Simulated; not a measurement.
This input for YbMg2Bi2 was spoiled on purpose:

```yaml
crystal:
  lattice:
    - [4.741093117522, 2.886731715525e-11, 0.0]
    - [-2.370546558786, 4.105907081467, 0.0]
    - [0.0, 0.0, 7.6200995383]
  atoms:
    - { symbol: Yb, position: [0.0, 0.0, 0.0] }
    - { symbol: Mg, position: [0.6666666666667, 0.3333333333333, 0.630214446] }
    - { symbol: Mg, position: [0.3333333333333, 0.6666666666667, 0.369785554] }
    - { symbol: Bi, position: [0.6666666666667, 0.3333333333333, 0.2392321594] }
    - { symbol: Bi, position: [0.3333333333333, 0.6666666666667, 0.7607678406] }
basis:
  ecutwfc: 30
  ecutrho_ratio: 4
kpoints:
  mp_grid: { grid: [8, 8, 4] }
hamiltonian:
  xc: r2scan
scf:
  occupations: { method: gaussian, width: 0.05 }
  max_iter: 100
output:
  forces: true
  stress: true
```

Launched as:
```sh
dft run input.yaml --threads 4 --pin off --max-ram 7168MiB --backend cpu --events-out ev --progress --plain --runs-dir out
```

What the program printed:

```
Warning: basis.ecutwfc = 30 eV is below the records' recommended 500 eV, and the density's cutoff is lower with it unless basis.ecutrho_ratio is high enough to keep the records' density cutoff: compare with a run at a higher cutoff
Warning: basis.ecutrho_ratio = 4 (ecutrho = 120 eV) is below the records' recommended 2000 eV
```

SCF trace (energy estimate counted from the last row):
```tsv
iteration	ΔE (eV)	density residual (eV)
1	-4550.074	4.71e3
2	-140.761	1.94e2
3	-1.768	4.60e0
4	-0.074	1.85e-1
5	-2.9e-03	8.17e-3
6	-2.9e-05	7.63e-5
7	-1.0e-06	2.72e-6
8	0.000	5.24e-8
```

```
SCF 1 converged in 8 iterations: F = -35955.624823 eV  dr2 = 5.24e-8
SCF converged after 8 iterations
Free energy (F): -35955.624823 eV
E sigma→0 (E₀):  -35955.622890 eV
Entropy (-TS):   -0.003865 eV (-0.773 meV/atom)
Fermi energy:    28.967324 eV
--- Forces (eV/Å), atoms counted from 1 ---
  atom   1  Yb     0.00000000     0.00000000     0.00000000
  atom   2  Mg     0.00000000     0.00000000     4.91078936
  atom   3  Mg     0.00000000     0.00000000    -4.91078936
  atom   4  Bi     0.00000000     0.00000000    -0.29228635
  atom   5  Bi     0.00000000     0.00000000     0.29228635
--- Stress (GPa, compression-positive) ---
    -1985.466916       0.000000       0.000000
        0.000000   -1985.466916       0.000000
        0.000000       0.000000   -2031.593524
  P = ⅓ Tr σ = -2000.8425 GPa (-20008.425 kbar)
```

Problem. What is wrong with it?

Solution. A cutoff far too low. Against the sound input: basis.ecutwfc: 500 → 30 (the cap on iterations is only a precaution).

The run converged all the same; its pressure of -2001 GPa shows the fault against the sound run's. Its energy lies 1305680 meV/atom from the sound one. It ran for 0.4 s on 4 threads of AMD EPYC 9R45 96-Core Processor (Zen 5) (shared host), peak memory 0.38 GiB. The run before the change (r²SCAN, 500 eV, 8×8×4 mesh) gave:

| run | P (GPa) | gap on the mesh (eV) | cell moment (μB) | largest force component (eV/Å) |
| --- | --- | --- | --- | --- |
| sound | 0.0 | 0.06 | – | 0.001 |
| spoiled | -2000.8 | metal | – | 4.911 |

The chain of runs began from a measured cell (COD), expanded in volume.

Of that run: Spin–orbit coupling shifts the heavy anion's p levels by more than this gap and may close it.
